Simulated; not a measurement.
**IrW: one crystal by all-electron and frozen-core methods**

Aim: solve IrW at one geometry with full-potential LAPW, frozen-core PAW and datasets made for this crystal, and see where they agree.

Method: DFT PBE, scalar-relativistic.

## 1. Starting point

Symmetry: Pmma, No. 51, orthorhombic system. Conventional cell: a = 4.452 Å, b = 2.760 Å, c = 4.811 Å, α = 90.00°, β = 90.00°, γ = 90.00°. Ir (site symmetry mm2) has 8 W at 2.74 to 2.77 Å and 4 Ir at 2.75 to 2.76 Å as nearest neighbours. W (site symmetry mm2) has 8 Ir at 2.74 to 2.77 Å and 4 W at 2.75 to 2.76 Å as nearest neighbours.

As a file:

```cif
data_structure
_symmetry_space_group_name_H-M 'Pmma'
_symmetry_Int_Tables_number 51
_cell_length_a 4.4520
_cell_length_b 2.7600
_cell_length_c 4.8110
_cell_angle_alpha 90.000
_cell_angle_beta 90.000
_cell_angle_gamma 90.000
_cell_volume 59.12
loop_
_atom_site_label
_atom_site_type_symbol
_atom_site_symmetry_multiplicity
_atom_site_Wyckoff_symbol
_atom_site_fract_x
_atom_site_fract_y
_atom_site_fract_z
_atom_site_occupancy
Ir1 Ir 2 f 0.25000 0.50000 0.66700 1
W1 W 2 e 0.25000 0.00000 0.16700 1
```

The file gives the conventional cell by its symmetry; the runs use the cell typed in the input.

The cell comes from a crystallographic database entry that wasn't checked; take it as a given geometry, which may be far from equilibrium.

Atoms are numbered in the order of the input: Ir1, Ir2, W3, W4.

## 2. Full-potential LAPW

input.yaml

```yaml
crystal:
  lattice:
    - [4.452, 0.0, 0.0]
    - [0.0, 2.76, 0.0]
    - [0.0, 0.0, 4.811]
  atoms:
    - { symbol: Ir, position: [0.25, 0.5, 0.667] }
    - { symbol: Ir, position: [0.75, 0.5, 0.333] }
    - { symbol: W, position: [0.25, 0.0, 0.167] }
    - { symbol: W, position: [0.75, 0.0, 0.833] }
kpoints:
  mp_grid: { grid: [8, 12, 7] }
  band_path:
    path:
      - [0.0, 0.0, 0.0]
      - [0.5, 0.0, 0.0]
      - [0.5, 0.5, 0.0]
      - [0.0, 0.5, 0.0]
      - [0.0, 0.0, 0.0]
      - [0.0, 0.0, 0.5]
      - [0.5, 0.0, 0.5]
      - [0.5, 0.5, 0.5]
      - [0.0, 0.5, 0.5]
    npoints: 14
scf:
  occupations: { method: fermi_dirac, width: 0.05 }
hamiltonian:
  xc: pbe
  pseudopotentials: { kind: all_electron, lapw: { basis_error: 0.001 } }
output:
  forces: true
  stress: true
  eigenvalues: true
  populations: true
  dos: { projected: true, de: 0.2, e_range: [-14, 8] }
```

Started as:

```sh
$ dft run input.yaml --threads 1 --pin off --max-ram 4096MiB --backend cpu --events-out ev --progress --plain --runs-dir out
```

## 3. Frozen-core PAW

input.yaml: that of step 2 with these lines changed.

```diff
@@ -28,3 +28,3 @@
   xc: pbe
-  pseudopotentials: { kind: all_electron, lapw: { basis_error: 0.001 } }
+  pseudopotentials: { kind: paw }
 output:
@@ -33,3 +33,9 @@
   eigenvalues: true
+  efg: { contact_densities: true }
   populations: true
+  bader: true
   dos: { projected: true, de: 0.2, e_range: [-14, 8] }
+  write_density: true
+  write_potential: true
+  elf: true
+  volumetric_format: npy
```

## 4. Datasets made for this crystal

input.yaml: that of step 3 with these lines changed.

```diff
@@ -23,3 +23,3 @@
       - [0.0, 0.5, 0.5]
-    npoints: 14
+    npoints: 8
 scf:
@@ -28,3 +28,3 @@
   xc: pbe
-  pseudopotentials: { kind: paw }
+  pseudopotentials: { kind: all_electron, datasets: crystal }
 output:
@@ -34,8 +34 @@
   efg: { contact_densities: true }
-  populations: true
-  bader: true
-  dos: { projected: true, de: 0.2, e_range: [-14, 8] }
-  write_density: true
-  write_potential: true
-  elf: true
-  volumetric_format: npy
```

(Steps that only read results are left out.)

Q: Predict the outcome of this session. Wanted: pressure; gap; largest force; Bader charges.

The runs gave:

```
           quantity                                               value
           pressure      LAPW 8.43, PAW 8.37, crystal datasets 8.43 GPa
         gap (LAPW)                                                none
      largest force  LAPW 0.795, PAW 0.799, crystal datasets 0.795 eV/Å
Bader charges (PAW)                               Ir1 -0.83, W3 +0.83 e
```

**Reading.** The pressure of 8.4 GPa pushes the cell to expand, with the atoms held in place. Bands cross the Fermi level: the crystal is a metal at this level. Within 0.3 eV of the Fermi level the largest projected share is W 5d (57 %). The projection holds only the free atom's occupied shells (Ir 6s, Ir 5d, W 6s, W 5d in this range). The field gradient at W3, the largest by crystal datasets, is -13.28 by PAW and -13.12 by crystal datasets (10²¹ V/m²), within 5 %. No spin–orbit coupling: at heavy atoms the gradients can be off by tens of per cent for that reason. PAW lies -0.06 GPa from LAPW in pressure. The forces differ by at most 4 meV/Å in a component, on a largest force of 0.795 eV/Å. The price, with the outputs that each input asks for: 6.7 min for LAPW against 58 s for PAW, about 7 to one. Spin-orbit coupling is left out, though the cell holds Ir; in elements this heavy it can shift bands and gaps by tenths of an eV.

Cost: 3 timed runs behind this (inputs of 4 atoms) took 58 s to 6.7 min of wall time each, on one thread of Arm Neoverse V2. The hosts were shared, and the program was a development build.
